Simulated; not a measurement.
This input for RbTh2Se6 was spoiled on purpose:

```yaml
crystal:
  lattice:
    - [-2.1262527124, 2.8081177495, 11.4955117551]
    - [2.1262527124, -2.8081177495, 11.4955117551]
    - [2.1262527124, 2.8081177495, -11.4955117551]
  atoms:
    - { symbol: Rb, position: [0.0, 0.0, 0.0] }
    - { symbol: Se, position: [0.14730839885, 0.391115302375, 0.756193096475] }
    - { symbol: Se, position: [0.2285591088, 0.2285591088, 0.0] }
    - { symbol: Se, position: [0.3650777941, 0.608884697625, 0.756193096475] }
    - { symbol: Se, position: [0.6349222059, 0.391115302375, 0.243806903525] }
    - { symbol: Se, position: [0.85269160115, 0.608884697625, 0.243806903525] }
    - { symbol: Se, position: [0.7714408912, 0.7714408912, 0.0] }
    - { symbol: Th, position: [0.3197501797, 0.8197501797, 0.5] }
    - { symbol: Th, position: [0.6802498203, 0.1802498203, 0.5] }
basis:
  ecutwfc: 420
  ecutrho_ratio: 4
kpoints:
  mp_grid: { grid: [8, 8, 8] }
hamiltonian:
  xc: pbe
scf:
  max_iter: 80
output:
  forces: true
  stress: true
```

Launched as:
```sh
dft run input.yaml --threads 4 --pin off --max-ram 6144MiB --backend cpu --events-out ev --progress --plain --runs-dir out
```

Task: What is wrong with it?

Result: No occupation method. Against the sound input: scf.occupations: {"method": "gaussian", "width": 0.05} → null (the cap on iterations is only a precaution).

What the program printed:

```
Error: YAML parse error: `scf.occupations.method` is required: fixed only where the cell keeps a band gap throughout the run, explicit beside scf.occupations.values (under evaluate: without them), else a smearing such as fermi_dirac (scf.occupations.width is optional; its entry in the input reference gives the default)
```

The input was refused before any iteration. It ran for 0.06 s on 4 threads of Intel(R) Xeon(R) Platinum 8259CL CPU @ 2.50GHz (Skylake/Cascade Lake), on a shared host, peak memory 0.031 GiB. The run before the change (PBE, 420 eV, 8×8×8 mesh) gave:

| run | P (GPa) | gap on the mesh (eV) | cell moment (μB) | largest force component (eV/Å) |
| --- | --- | --- | --- | --- |
| sound | 0.0 | metal | – | 0.004 |

The chain of runs began from a structure of the Materials Project database, expanded in volume; all values here are this work's own. Such entries can be computed or ordered models and not known phases.

Of that run: The cell is a metal with an odd number of electrons, and spin polarisation wasn't tried.
